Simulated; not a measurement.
**YPt3: computed properties**

These are results of DFT PBE, scalar-relativistic, plane waves, PAW, not measurements.

Plane waves to 420 eV, a k mesh through Γ of 10×10×10 on the computed 4-atom cell and Gaussian smearing (0.10 eV); no spin polarisation.

The structure is relaxed at this level of theory with its symmetry kept. Whether it is the stable form of this composition wasn't checked.

```xyz
4
Lattice="4.1222 0.0000 0.0000 0.0000 4.1222 0.0000 0.0000 0.0000 4.1222" Properties=species:S:1:pos:R:3 pbc="T T T"
Y     0.0000    0.0000    0.0000
Pt    0.0000    2.0611    2.0611
Pt    2.0611    0.0000    2.0611
Pt    2.0611    2.0611    0.0000
```

Q: Formation energy from the elements' standard states (uncorrected)?

A: -0.986 eV/atom.

Q: Density of states at the Fermi level?

A: 3.07 states/eV per cell.

Q: Löwdin character within 0.5 eV of the Fermi level?

A: Pt 5d 75 %, Y 4d 10 %.

Q: Bader charges (e)?

A: Y (1 in the cell) 1.72, Pt (3 in the cell) -0.57.

Spin-orbit coupling is left out, which matters for the bands of heavy elements.

Cost: 1 run of about 0.74 core-minutes, on Arm Neoverse V1 (shared hosts).